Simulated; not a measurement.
W2B

Computed with an electronic-structure code (plane waves, PAW, 500 eV cutoff): r²SCAN, scalar-relativistic, no spin polarisation, Γ-centred 8×8×8 mesh, 0.05 eV Gaussian smearing; PAW files: the program's generated set soft_2.

```cif
data_structure
_symmetry_space_group_name_H-M 'I4/mcm'
_symmetry_Int_Tables_number 140
_cell_length_a 5.5659
_cell_length_b 5.5659
_cell_length_c 4.7514
_cell_angle_alpha 90.000
_cell_angle_beta 90.000
_cell_angle_gamma 90.000
_cell_volume 147.19
loop_
_atom_site_label
_atom_site_type_symbol
_atom_site_symmetry_multiplicity
_atom_site_Wyckoff_symbol
_atom_site_fract_x
_atom_site_fract_y
_atom_site_fract_z
_atom_site_occupancy
B1 B 4 a 0.00000 0.00000 0.25000 1
W1 W 8 h 0.17021 0.67021 0.00000 1
```

The chain of runs began from a cell as deposited in COD, expanded in volume.

Q: Which orbitals carry the states at the Fermi level, and how many states are there?

A: Within 0.1 eV of it: W 5d 91 % (shares among the projected shells). The density of states at the Fermi level is about 3.2 states/eV per cell, averaged over 0.3 eV.

Density of states (tetrahedra, averaged over 0.4 eV; states/eV per cell of 6 atoms; energy in eV from the Fermi level):

| E (eV) | DOS |
| --- | --- |
| -6.45 | 2.3 |
| -6.05 | 2.5 |
| -5.65 | 2.6 |
| -5.25 | 2.8 |
| -4.85 | 2.7 |
| -4.45 | 3.3 |
| -4.05 | 7.7 |
| -3.65 | 7.8 |
| -3.25 | 6.5 |
| -2.85 | 4.4 |
| -2.45 | 2.8 |
| -2.05 | 2.1 |
| -1.65 | 2.8 |
| -1.25 | 2.8 |
| -0.85 | 1.5 |
| -0.45 | 2.5 |
| -0.05 | 3.2 |
| 0.35 | 2.9 |
| 0.75 | 3.0 |
| 1.15 | 2.6 |
| 1.55 | 3.0 |
| 1.95 | 3.5 |
| 2.35 | 4.1 |
| 2.75 | 4.9 |
| 3.15 | 3.4 |
| 3.55 | 3.7 |
| 3.95 | 3.8 |

Spin–orbit coupling, which matters for such heavy elements, is left out.

Time and hardware: the r2SCAN single point behind this (6 atoms in its input) took 39 s of wall time on 4 threads of Arm Neoverse V2, with a peak memory of 0.86 GiB. Command: `dft run input.yaml --threads 4 --pin off --max-ram 7168MiB --backend cpu --events-out ev --progress --plain --runs-dir out`. The host was shared, and the program was a development build.
